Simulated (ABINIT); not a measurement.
The system is Cs.

```xyz
1
Lattice="-3.1285 3.1285 3.1285 3.1285 -3.1285 3.1285 3.1285 3.1285 -3.1285" Properties=species:S:1:pos:R:3 pbc="T T T"
Cs    0.0000    0.0000    0.0000
```

* Program: ABINIT 10.8.3 (patched build)
* Task: relaxation of cell and atoms
* Functional: LDA
* Potentials or basis: JTH PAW LDA v2.0
* Cutoff: 707 eV
* k mesh: 4 × 4 × 4
* Occupations: fermi-dirac, width 0.05 eV
* Spin: no spin polarisation

At the start: pressure -0.4 GPa; volume 122.48 Å³/atom.

Task: Where does the relaxation end?

Result: Over 6 steps the energy falls by 40.8 meV/atom and the volume is 93.12 Å³/atom (-24.0 %); space group Im-3m (No. 229, to 0.05 Å).

The path:
```
step  energy change (eV)  largest force (eV/Å)  pressure (GPa)  volume (Å³)
   1              0.0000                0.0000           -0.37       122.48
   2             -0.0003                0.0000           -0.37       122.34
   3             -0.0368                0.0000           -0.15       100.94
   4             -0.0403                0.0000            0.07        90.85
   5             -0.0407                0.0000           -0.01        93.59
   6             -0.0408                0.0000            0.00        93.12
```

Final structure:
```cif
data_structure
_symmetry_space_group_name_H-M 'P 1'
_symmetry_Int_Tables_number 1
_cell_length_a 4.9457
_cell_length_b 4.9457
_cell_length_c 4.9457
_cell_angle_alpha 109.471
_cell_angle_beta 109.471
_cell_angle_gamma 109.471
_cell_volume 93.12
loop_
_atom_site_label
_atom_site_type_symbol
_atom_site_fract_x
_atom_site_fract_y
_atom_site_fract_z
_atom_site_occupancy
Cs1 Cs 0.00000 0.00000 0.00000 1
```

Caveat: the volume moved by over 15 %.

The LDA cell relaxation behind this took 73 s of wall time on one thread of Intel Xeon 6975P-C (Granite Rapids). The command was `abinit run.abi > log 2>&1`. The host was shared with other jobs.
